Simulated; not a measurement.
# NbW (Cmmm): equation of state

Aim: energy against volume of NbW in PBEsol, for its equilibrium volume and stiffness.

Program: an electronic-structure code. These are calculated values, not measurements. Logs are shortened: lines on timing, memory, paths and dates and some standing lists are left out, and cuts for length are marked.

## (1) The structure

Symmetry: Cmmm, No. 65, orthorhombic system. The conventional cell has a = 3.235 Å, b = 4.547 Å, c = 4.598 Å, α = 90.00°, β = 90.00°, γ = 90.00°. Around W (site symmetry mmm) lie 4 W at 2.79 Å and 4 Nb at 2.81 Å. Nb (site symmetry mmm) is surrounded by 4 Nb at 2.79 Å and 4 W at 2.81 Å.

The cell comes from a database or a generator and needn't be the stable form of this composition.

## (2) Single point, PBEsol, 15.90 Å³/atom (volume scaled by 0.94)

The input, input.yaml:

```yaml
crystal:
  lattice:
    - [1.5844112251, -2.2272132877, 0.0]
    - [1.5844112251, 2.2272132877, 0.0]
    - [0.0, 0.0, 4.5046214937]
  atoms:
    - { symbol: W, position: [0.5, 0.5, 0.5] }
    - { symbol: Nb, position: [0.0, 0.0, 0.0] }
hamiltonian:
  xc: pbesol
  pseudopotentials: { kind: paw }
kpoints:
  mp_grid: { grid: [10, 10, 6] }
scf:
  occupations: { method: fermi_dirac, width: 0.05 }
output:
  forces: true
  stress: true
  eigenvalues: true
  write_density: true
  write_potential: true
  elf: true
  volumetric_format: npy
```

Potentials or basis: built-in PAW.

The run is started by

```sh
$ dft run input.yaml --threads 2 --pin off --max-ram 5632MiB --backend cpu --events-out ev --progress --plain --runs-dir out
```

What it wrote:

```text
Warning: RAYON_NUM_THREADS=2 ignored (pool sized by the plan → 2); use --threads N
Engine: dft, aarch64-unknown-linux-gnu
Pseudopotentials: kind: paw
Pseudopotential: W, paw, valence charge 14, recommended cutoff 420 eV (normal), W.paw
Pseudopotential: Nb, paw, valence charge 13, recommended cutoff 420 eV (normal), Nb.paw
Functional definition: PBEsol
  exchange = pbesol_x
  correlation = pbesol_c
Crystal: 2 atoms, lattice volume = 31.792 Å³
Basis set: ecut = 420 eV, 633 PW (Γ), exchange–correlation on 40×40×64 points (8 copies of the dense FFT grid, shifted against one another)
Bands: 18, of which v1, the nominal top of the filled ones, is band 14 counted from 1 (13 counted from 0)
Symmetry: 8 space group operations
Space group: Cmmm (ITA 65), of the structure as read, at distance tolerance 3.2e-5 Å
k-points: 124 of 600
Non-local potential: W, projectors of the file, l = 0: 3, l = 1: 2, l = 2: 2, l = 3: 1
Non-local potential: Nb, projectors of the file, l = 0: 3, l = 1: 2, l = 2: 2, l = 3: 1
PAW form: soft (Blöchl's): semilocal exchange-correlation on the pseudo side does not see the compensation charge
PAW frozen core: W, regenerated for the run's functional, and the local potential with it (the file was generated under x = pbe(κ = 0.804, μ = 0.2195149727645171), c = pbe(β = 0.06672455060314922))
PAW frozen core: Nb, regenerated for the run's functional, and the local potential with it (the file was generated under x = pbe(κ = 0.804, μ = 0.2195149727645171), c = pbe(β = 0.06672455060314922))
PAW one-centre angular grid: W, 590 points (default); XC on 64 Gauss nodes
PAW one-centre angular grid: Nb, 590 points (default); XC on 64 Gauss nodes
Initial density: superposition of atomic densities (neutral atoms: chi_scale 0, normalization atom), corrected by the library's trained network
Initial wavefunctions: pseudopotential atomic-orbital guess
Functional: x = pbesol(κ = 0.804, μ = 0.12345679012345678), c = pbesol(β = 0.046)
SCF iter   1: F=—  HF=-14752.092297 eV  |F-HF|=—  |Δ(HF+E_count)|=         —  Δρ=3.51e-3  dr2=2.58e-3  ethr=1.77e-3  ⟨swp⟩=5.2  Hψ=9975  notcnv=0
preconditioner: auto → none  [metal: Δε(μ)=0.010 eV  Ē_g=5.533 eV  σ=0.050 eV  W_gap=0.05  n_scr=6 (ndim 8)  ℏωp=21.8 eV  f_vac=0.000  D(μ)=1.47/eV (n_scr^D=18)  sad-step TF]
SCF iter   2: F=—  HF=-14752.092677 eV  |F-HF|=—  |Δ(HF+E_count)|=   3.80e-4  Δρ=2.11e-3  dr2=1.29e-3  ethr=9.57e-6  ⟨swp⟩=1.5  Hψ=3588  notcnv=0
SCF iter   3: F=—  HF=-14752.092553 eV  |F-HF|=—  |Δ(HF+E_count)|=   1.24e-4  Δρ=2.38e-4  dr2=1.54e-5  ethr=4.76e-6  ⟨swp⟩=2.0  Hψ=2524  notcnv=0
SCF iter   4: F=—  HF=-14752.092542 eV  |F-HF|=—  |Δ(HF+E_count)|=   1.13e-5  Δρ=5.87e-5  dr2=1.10e-6  ethr=5.71e-8  ⟨swp⟩=2.0  Hψ=3642  notcnv=0
iter 5 did not close the SCF: its close was put off for the readings that it lacked (scf_convergence_deferred on its scf_iter line)
SCF iter   5: F=-14752.092542 eV  HF=-14752.092542 eV  |F-HF|=5.39e-8  |Δ(HF+E_count)|=   8.12e-8  Δρ=1.76e-5  dr2=8.66e-8  ethr=4.06e-9  ⟨swp⟩=2.3  Hψ=3112  notcnv=0
SCF iter   6: F=-14752.092542 eV  HF=-14752.092542 eV  |F-HF|=1.78e-9  |Δ(HF+E_count)|=   2.52e-8  Δρ=3.71e-6  dr2=2.78e-9  ethr=3.21e-10  ⟨swp⟩=6.3  Hψ=12797  notcnv=0
the search or the solves at the SCF's close seem to have found levels that the self-consistency loop had missed (the run counts 3). By its estimate they hold under 1e-12 electrons; where the run keeps them, the occupations were computed again with them
SCF 1 converged in 6 iterations: F = -14752.092542 eV  dr2 = 2.78e-9
SCF converged after 6 iterations
Free energy (F): -14752.092542 eV
Harris-Foulkes:  -14752.092542 eV  (|F-HF|=1.78e-9)
Internal energy: -14752.080568 eV  (E = F + TS)
E sigma→0 (E₀):  -14752.086555 eV
Entropy (-TS):   -0.011974 eV (-5.987 meV/atom)
Fermi energy:    21.053251 eV
--- Per-component energies (eV) ---
  E_band       = -117.978880
  E_kinetic    = 850.364886
  E_local      = -1228.700441  (includes V_loc(G=0)·N_el)
  E_nonlocal   = 125.571591
  E_hartree    = 412.477751
  E_xc         = -441.537560
  E_vxc        = -453.605759  (∫ρ·V_xc dr)
  E_paw        = -11454.261114  (= ΣΔE_a)
  E_vpaw       = -236.563306  (= ΣTr[D̂ρ^β])
  E_aug_tail   = -0.000057  (compensation charges beyond the density's cutoff)
  E_ewald      = -3016.406126
  E_core_change = 0.410501  (= ΣΔE_core)
  E_smearing   = -0.011974  (= −TS)
  E_closure    = 0.000000  (closes the sum)
  Σ components = -14752.092542   (vs F -14752.092542, Δ=0.00e0)
--- Forces (eV/Å), atoms counted from 1 ---
  atom   1  W      0.00000000    -0.00000000     0.00000000
  atom   2  Nb     0.00000000    -0.00000000     0.00000000
  max |Σ_I F_I| component: 3.25e-30 eV/Å
--- Stress (GPa, compression-positive) ---
        8.535903       0.000000       0.000000
        0.000000       9.490960       0.000000
        0.000000       0.000000       8.669318
  P = ⅓ Tr σ = 8.8987 GPa (88.987 kbar)
--- Band table (eV; the first three rows and the last of 124) ---
  k-point 0: bands = ["-52.2107", "-32.9735", "-16.6081", "-16.1084", "-15.8684", "-9.0853", "-8.4410", "-8.1589", "13.1999", "16.3001", "18.4425", "20.8780", "20.9100", "20.9773", "23.1268", "24.0497", "24.1826", "24.6956"]
  k-point 1: bands = ["-52.2107", "-32.9746", "-16.5918", "-16.1074", "-15.8683", "-9.1207", "-8.4449", "-8.1588", "13.4986", "16.4145", "18.5543", "20.6910", "20.8406", "21.2926", "22.2763", "23.8777", "24.1762", "24.6360"]
  k-point 2: bands = ["-52.2106", "-32.9767", "-16.5589", "-16.1054", "-15.8683", "-9.1916", "-8.4527", "-8.1587", "14.2320", "16.6354", "18.8536", "20.2474", "20.5107", "20.9629", "22.2054", "23.5207", "24.1741", "24.3768"]
  k-point 123: bands = ["-52.0874", "-32.6208", "-16.9999", "-16.5784", "-16.3410", "-9.8587", "-9.1566", "-8.8645", "16.9447", "17.5640", "18.3437", "18.5780", "21.1408", "21.7201", "21.8805", "22.9170", "27.4773", "28.0961"]
```

Run time: 2.3 s. Hardware: 2 threads of Arm Neoverse V2, shared host; peak memory 0.36 GiB.

What came out:

| Item | Value |
| --- | --- |
| Free energy | -14752.0925 eV |
| Pressure | 8.9 GPa |
| Band gap on the k mesh | none (metal or under the smearing width) |

Caveat: the PAW data sets come from PBE, with cores solved anew for the run's functional, which leaves a small shift of forces and pressure.

## (3) Single point, PBEsol, 16.23 Å³/atom (volume scaled by 0.96)

The input, input.yaml:

```yaml
crystal:
  lattice:
    - [1.5955694183, -2.2428984051, 0.0]
    - [1.5955694183, 2.2428984051, 0.0]
    - [0.0, 0.0, 4.5363452254]
  atoms:
    - { symbol: W, position: [0.5, 0.5, 0.5] }
    - { symbol: Nb, position: [0.0, 0.0, 0.0] }
hamiltonian:
  xc: pbesol
  pseudopotentials: { kind: paw }
kpoints:
  mp_grid: { grid: [10, 10, 6] }
scf:
  occupations: { method: fermi_dirac, width: 0.05 }
output:
  forces: true
  stress: true
  eigenvalues: true
```

Potentials or basis: built-in PAW.

The run is started by

```sh
$ dft run input.yaml --threads 2 --pin off --max-ram 5632MiB --backend cpu --events-out ev --progress --plain --runs-dir out
```

It took 1.6 s on 2 threads of Arm Neoverse V2, shared host; peak memory 0.35 GiB.

It converged, with:

- Free energy: -14752.1177 eV
- Pressure: 3.1 GPa
- Band gap on the k mesh: none (metal or under the smearing width)

Caveat: the PAW data sets come from PBE, with cores solved anew for the run's functional, which leaves a small shift of forces and pressure.

## (4) Single point, PBEsol, 16.57 Å³/atom (volume scaled by 0.98)

Edit input.yaml of step 3 so:

```diff
@@ -2,5 +2,5 @@
   lattice:
-    - [1.5955694183, -2.2428984051, 0.0]
-    - [1.5955694183, 2.2428984051, 0.0]
-    - [0.0, 0.0, 4.5363452254]
+    - [1.606573693, -2.2583671588, 0.0]
+    - [1.606573693, 2.2583671588, 0.0]
+    - [0.0, 0.0, 4.5676313536]
   atoms:
@@ -19 +19,5 @@
   eigenvalues: true
+  write_density: true
+  write_potential: true
+  elf: true
+  volumetric_format: npy
```

The run is started by

```sh
$ dft run input.yaml --threads 2 --pin off --max-ram 5632MiB --backend cpu --events-out ev --progress --plain --runs-dir out
```

It took 2.3 s on 2 threads of Arm Neoverse V2, shared host; peak memory 0.36 GiB.

It converged, with:

```yaml
Free_energy: -14752.1197 eV
Pressure: -2.1 GPa
Band_gap_on_the_k_mesh: none (metal or under the smearing width)
```

Caveat: the PAW data sets come from PBE, with cores solved anew for the run's functional, which leaves a small shift of forces and pressure.

## (5) Single point, PBEsol, 16.91 Å³/atom

Edit input.yaml of step 4 so:

```diff
@@ -2,5 +2,5 @@
   lattice:
-    - [1.606573693, -2.2583671588, 0.0]
-    - [1.606573693, 2.2583671588, 0.0]
-    - [0.0, 0.0, 4.5676313536]
+    - [1.61742925, -2.2736268592, 0.0]
+    - [1.61742925, 2.2736268592, 0.0]
+    - [0.0, 0.0, 4.5984946638]
   atoms:
```

The run is started by

```sh
$ dft run input.yaml --threads 2 --pin off --max-ram 5632MiB --backend cpu --events-out ev --progress --plain --runs-dir out
```

Run time: 2.4 s. Hardware: 2 threads of Arm Neoverse V2, shared host; peak memory 0.36 GiB.

Results (log left out):

| Property | Result |
| --- | --- |
| Free energy | -14752.1009 eV |
| Pressure | -6.8 GPa |
| Band gap on the k mesh | none (metal or under the smearing width) |

Caveat: the PAW data sets come from PBE, with cores solved anew for the run's functional, which leaves a small shift of forces and pressure.

## (6) Single point, PBEsol, 17.25 Å³/atom (volume scaled by 1.02)

The input, input.yaml:

```yaml
crystal:
  lattice:
    - [1.6281410142, -2.2886844295, 0.0]
    - [1.6281410142, 2.2886844295, 0.0]
    - [0.0, 0.0, 4.6289491584]
  atoms:
    - { symbol: W, position: [0.5, 0.5, 0.5] }
    - { symbol: Nb, position: [0.0, 0.0, 0.0] }
hamiltonian:
  xc: pbesol
  pseudopotentials: { kind: paw }
kpoints:
  mp_grid: { grid: [10, 10, 6] }
scf:
  occupations: { method: fermi_dirac, width: 0.05 }
output:
  forces: true
  stress: true
  eigenvalues: true
```

Potentials or basis: built-in PAW.

The run is started by

```sh
$ dft run input.yaml --threads 2 --pin off --max-ram 5632MiB --backend cpu --events-out ev --progress --plain --runs-dir out
```

Wall time 1.7 s (2 threads of Arm Neoverse V2, shared host); peak memory 0.35 GiB.

It converged, with:

* Free energy: -14752.0632 eV
* Pressure: -11.0 GPa
* Band gap on the k mesh: none (metal or under the smearing width)

Caveat: the PAW data sets come from PBE, with cores solved anew for the run's functional, which leaves a small shift of forces and pressure.

## (7) Single point, PBEsol, 17.59 Å³/atom (volume scaled by 1.04)

Edit input.yaml of step 6 so:

```diff
@@ -2,5 +2,5 @@
   lattice:
-    - [1.6281410142, -2.2886844295, 0.0]
-    - [1.6281410142, 2.2886844295, 0.0]
-    - [0.0, 0.0, 4.6289491584]
+    - [1.6387136547, -2.3035464332, 0.0]
+    - [1.6387136547, 2.3035464332, 0.0]
+    - [0.0, 0.0, 4.659008112]
   atoms:
@@ -19 +19,5 @@
   eigenvalues: true
+  write_density: true
+  write_potential: true
+  elf: true
+  volumetric_format: npy
```

The run is started by

```sh
$ dft run input.yaml --threads 2 --pin off --max-ram 5632MiB --backend cpu --events-out ev --progress --plain --runs-dir out
```

Wall time 2.4 s (2 threads of Arm Neoverse V2, shared host); peak memory 0.36 GiB.

It converged, with:

| Quantity | Value |
| --- | --- |
| Free energy | -14752.0088 eV |
| Pressure | -14.8 GPa |
| Band gap on the k mesh | none (metal or under the smearing width) |

Caveat: the PAW data sets come from PBE, with cores solved anew for the run's functional, which leaves a small shift of forces and pressure.

## (8) Single point, PBEsol, 17.93 Å³/atom (volume scaled by 1.06)

Edit input.yaml of step 7 so:

```diff
@@ -2,5 +2,5 @@
   lattice:
-    - [1.6387136547, -2.3035464332, 0.0]
-    - [1.6387136547, 2.3035464332, 0.0]
-    - [0.0, 0.0, 4.659008112]
+    - [1.6491516027, -2.318219099, 0.0]
+    - [1.6491516027, 2.318219099, 0.0]
+    - [0.0, 0.0, 4.6886841231]
   atoms:
```

Potentials or basis: built-in PAW.

The run is started by

```sh
$ dft run input.yaml --threads 2 --pin off --max-ram 5632MiB --backend cpu --events-out ev --progress --plain --runs-dir out
```

What it wrote:

```text
Warning: RAYON_NUM_THREADS=2 ignored (pool sized by the plan → 2); use --threads N
Engine: dft, aarch64-unknown-linux-gnu
Pseudopotentials: kind: paw
Pseudopotential: W, paw, valence charge 14, recommended cutoff 420 eV (normal), W.paw
Pseudopotential: Nb, paw, valence charge 13, recommended cutoff 420 eV (normal), Nb.paw
Functional definition: PBEsol
  exchange = pbesol_x
  correlation = pbesol_c
Crystal: 2 atoms, lattice volume = 35.851 Å³
Basis set: ecut = 420 eV, 717 PW (Γ), exchange–correlation on 40×40×64 points (8 copies of the dense FFT grid, shifted against one another)
Bands: 18, of which v1, the nominal top of the filled ones, is band 14 counted from 1 (13 counted from 0)
Symmetry: 8 space group operations
Space group: Cmmm (ITA 65), of the structure as read, at distance tolerance 3.3e-5 Å
k-points: 124 of 600
Non-local potential: W, projectors of the file, l = 0: 3, l = 1: 2, l = 2: 2, l = 3: 1
Non-local potential: Nb, projectors of the file, l = 0: 3, l = 1: 2, l = 2: 2, l = 3: 1
PAW form: soft (Blöchl's): semilocal exchange-correlation on the pseudo side does not see the compensation charge
PAW frozen core: W, regenerated for the run's functional, and the local potential with it (the file was generated under x = pbe(κ = 0.804, μ = 0.2195149727645171), c = pbe(β = 0.06672455060314922))
PAW frozen core: Nb, regenerated for the run's functional, and the local potential with it (the file was generated under x = pbe(κ = 0.804, μ = 0.2195149727645171), c = pbe(β = 0.06672455060314922))
PAW one-centre angular grid: W, 590 points (default); XC on 64 Gauss nodes
PAW one-centre angular grid: Nb, 590 points (default); XC on 64 Gauss nodes
Initial density: superposition of atomic densities (neutral atoms: chi_scale 0, normalization atom), corrected by the library's trained network
Initial wavefunctions: pseudopotential atomic-orbital guess
Functional: x = pbesol(κ = 0.804, μ = 0.12345679012345678), c = pbesol(β = 0.046)
SCF iter   1: F=—  HF=-14751.939028 eV  |F-HF|=—  |Δ(HF+E_count)|=         —  Δρ=3.76e-3  dr2=7.15e-3  ethr=1.77e-3  ⟨swp⟩=5.2  Hψ=9709  notcnv=0
preconditioner: auto → none  [metal: Δε(μ)=0.016 eV  Ē_g=4.870 eV  σ=0.050 eV  W_gap=0.08  n_scr=6 (ndim 8)  ℏωp=20.6 eV  f_vac=0.000  D(μ)=1.80/eV (n_scr^D=18)  sad-step TF]
SCF iter   2: F=—  HF=-14751.939537 eV  |F-HF|=—  |Δ(HF+E_count)|=   5.09e-4  Δρ=2.53e-3  dr2=4.50e-3  ethr=2.65e-5  ⟨swp⟩=1.7  Hψ=3566  notcnv=0
SCF iter   3: F=—  HF=-14751.939095 eV  |F-HF|=—  |Δ(HF+E_count)|=   4.41e-4  Δρ=4.69e-4  dr2=9.90e-5  ethr=1.67e-5  ⟨swp⟩=1.7  Hψ=2339  notcnv=0
SCF iter   4: F=—  HF=-14751.939065 eV  |F-HF|=—  |Δ(HF+E_count)|=   2.98e-5  Δρ=1.28e-4  dr2=7.36e-6  ethr=3.67e-7  ⟨swp⟩=2.2  Hψ=3569  notcnv=0
SCF iter   5: F=—  HF=-14751.939066 eV  |F-HF|=—  |Δ(HF+E_count)|=   1.31e-7  Δρ=3.78e-5  dr2=4.35e-7  ethr=2.73e-8  ⟨swp⟩=1.9  Hψ=2676  notcnv=0
SCF iter   6: F=-14751.939065 eV  HF=-14751.939065 eV  |F-HF|=9.50e-9  |Δ(HF+E_count)|=   9.86e-8  Δρ=8.00e-6  dr2=1.69e-8  ethr=3.70e-10  ⟨swp⟩=8.8  Hψ=13065  notcnv=0
SCF 1 converged in 6 iterations: F = -14751.939065 eV  dr2 = 1.69e-8
SCF converged after 6 iterations
Free energy (F): -14751.939065 eV
Harris-Foulkes:  -14751.939065 eV  (|F-HF|=9.50e-9)
Internal energy: -14751.924179 eV  (E = F + TS)
E sigma→0 (E₀):  -14751.931622 eV
Entropy (-TS):   -0.014886 eV (-7.443 meV/atom)
Fermi energy:    18.261075 eV
--- Per-component energies (eV) ---
  E_band       = -191.888778
  E_kinetic    = 839.287033
  E_local      = -1382.420368  (includes V_loc(G=0)·N_el)
  E_nonlocal   = 124.360877
  E_hartree    = 455.284802
  E_xc         = -437.532030
  E_vxc        = -448.334119  (∫ρ·V_xc dr)
  E_paw        = -11453.323195  (= ΣΔE_a)
  E_vpaw       = -235.347975  (= ΣTr[D̂ρ^β])
  E_aug_tail   = -0.000058  (compensation charges beyond the density's cutoff)
  E_ewald      = -2897.991742
  E_core_change = 0.410501  (= ΣΔE_core)
  E_smearing   = -0.014886  (= −TS)
  E_closure    = 0.000000  (closes the sum)
  Σ components = -14751.939065   (vs F -14751.939065, Δ=0.00e0)
--- Forces (eV/Å), atoms counted from 1 ---
  atom   1  W      0.00000000     0.00000000     0.00000000
  atom   2  Nb    -0.00000000     0.00000000     0.00000000
  max |Σ_I F_I| component: 6.11e-30 eV/Å
--- Stress (GPa, compression-positive) ---
      -18.247437       0.000000       0.000000
        0.000000     -18.166043       0.000000
        0.000000       0.000000     -18.146155
  P = ⅓ Tr σ = -18.1865 GPa (-181.865 kbar)
--- Band table (eV; the first three rows and the last of 124) ---
  k-point 0: bands = ["-55.1787", "-35.9051", "-19.4350", "-19.1329", "-18.9571", "-11.9981", "-11.5323", "-11.3314", "10.9239", "14.1118", "16.1575", "18.2462", "18.2689", "18.3240", "19.8561", "20.9361", "21.0892", "21.5493"]
  k-point 1: bands = ["-55.1786", "-35.9055", "-19.4277", "-19.1325", "-18.9570", "-12.0153", "-11.5342", "-11.3314", "11.1847", "14.1677", "16.2539", "18.0918", "18.2103", "18.5920", "19.1301", "20.8175", "21.0847", "21.4823"]
  k-point 2: bands = ["-55.1786", "-35.9063", "-19.4132", "-19.1315", "-18.9570", "-12.0498", "-11.5381", "-11.3313", "11.8452", "14.1912", "16.5098", "17.7236", "17.8467", "18.1609", "19.3663", "20.5228", "21.0818", "21.2775"]
  k-point 123: bands = ["-55.1063", "-35.6826", "-19.7208", "-19.4537", "-19.2755", "-12.5219", "-12.0343", "-11.8282", "14.8131", "15.3911", "15.9982", "16.2206", "18.4356", "18.9895", "19.0490", "20.0107", "23.7740", "24.3868"]
```

rho_z.tsv:

```text
# z_ang	rho[e/angstrom^3]
# format = dft-planar-average/11
# lattice	1.649151603	-2.318219099	0.000000000
# lattice	1.649151603	2.318219099	0.000000000
# lattice	0.000000000	0.000000000	4.688684123
# sites	2
# site	74	1.649151603	0.000000000	2.344342062
# site	41	0.000000000	0.000000000	0.000000000
0.000000	1.298198e0
0.146521	1.258267e0
0.293043	1.126896e0
0.439564	9.072888e-1
0.586086	6.579587e-1
0.732607	4.550395e-1
[... 24 lines left out ...]
4.395641	1.126896e0
4.542163	1.258267e0
```

Wall time 2.5 s (2 threads of Arm Neoverse V2, shared host); peak memory 0.36 GiB.

What came out:

* Free energy: -14751.9391 eV
* Pressure: -18.2 GPa
* Band gap on the k mesh: none (metal or under the smearing width)

Caveat: the PAW data sets come from PBE, with cores solved anew for the run's functional, which leaves a small shift of forces and pressure.

## (9) Equation of state, PBEsol

Potentials or basis: built-in PAW.

No new run: the results of the series are fitted here.

Results:

```
Equilibrium volume                        : 16.43 Å³/atom
Bulk modulus at fixed shape and positions : 250 GPa
Pressure derivative of the bulk modulus   : 4.1
```

Energy against volume, from the lowest point:
```csv
volume (Å³/atom),energy (meV/atom)
15.896,13.58
16.234,1.00
16.572,0.00
16.911,9.42
17.249,28.22
17.587,55.47
17.925,90.32
```

Caveat: the cell was scaled at fixed shape and fractional positions, which overstates the stiffness of a crystal with free parameters, most of all of layers and chains. Spin-orbit coupling is left out, which matters for the levels of W.
